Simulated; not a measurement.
## How much does the functional matter for the cell of LuBi$_{2}$BrO$_{4}$?

The starting cell, a database entry at a slightly rescaled volume:

```
Lu Bi O Br
1.0
     3.89864    0.00000    0.00000
     0.00000    3.89864    0.00000
     0.00000    0.00000    9.25734
Lu Bi O Br
1 2 4 1
Direct
  0.00000 0.00000 0.00000
  0.50000 0.50000 0.72930
  0.50000 0.50000 0.27070
  0.50000 0.00000 0.85400
  0.00000 0.50000 0.85400
  0.50000 0.00000 0.14600
  0.00000 0.50000 0.14600
  0.00000 0.00000 0.50000
```

Atoms and cell were relaxed at zero pressure with plane-wave PAW DFT (one set of PAW datasets, made under PBE, for all functionals; 420 eV, r2SCAN 500 eV; 8×8×4 Γ-centred mesh, fermi-dirac occupations of width 0.020 eV; no spin polarisation, no spin-orbit coupling, no dispersion correction), keeping the symmetry (P4/mmm, No. 123).

Four functionals were used, LDA, PBEsol, PBE and r2SCAN. Their relaxed conventional cells, unnamed:

| run | a (Å) | c (Å) | volume (Å³/atom) |
| --- | --- | --- | --- |
| A | 3.848 | 9.238 | 17.10 |
| B | 3.835 | 9.081 | 16.70 |
| C | 3.798 | 8.954 | 16.14 |
| D | 3.887 | 9.347 | 17.65 |

Q: Which run is LDA's and which PBE's?

A: C is LDA, which overbinds and gives the smallest cell, and D is PBE, as a rule the largest. Of the two between, B is PBEsol and A is r2SCAN, an order that varies from crystal to crystal. Formation energies in eV an atom: LDA -2.225, PBEsol -2.021, PBE -1.941, r2SCAN -2.150.

Caveats: each relaxation keeps the start's symmetry, so a distorted cell may lie lower; computed cells are at 0 K with fixed nuclei; no spin-orbit coupling, which moves formation energies of heavy elements; without dispersion the spacing of weakly bound layers is ill defined; formation energies are at zero smearing against the elements' usual phases under the same functional, gases as free molecules, uncorrected.

Cost: 5 timed runs behind this (inputs of 8 atoms) took 54 s to 1.9 min of wall time each (median 85 s), on 2 threads of Intel Xeon Platinum 8488C (Sapphire Rapids). Launch command: `dft run input.yaml --threads 2 --pin off --max-ram 5632MiB --backend cpu --events-out ev --progress --plain --runs-dir out`. The hosts were shared with other jobs. The program was a development build.
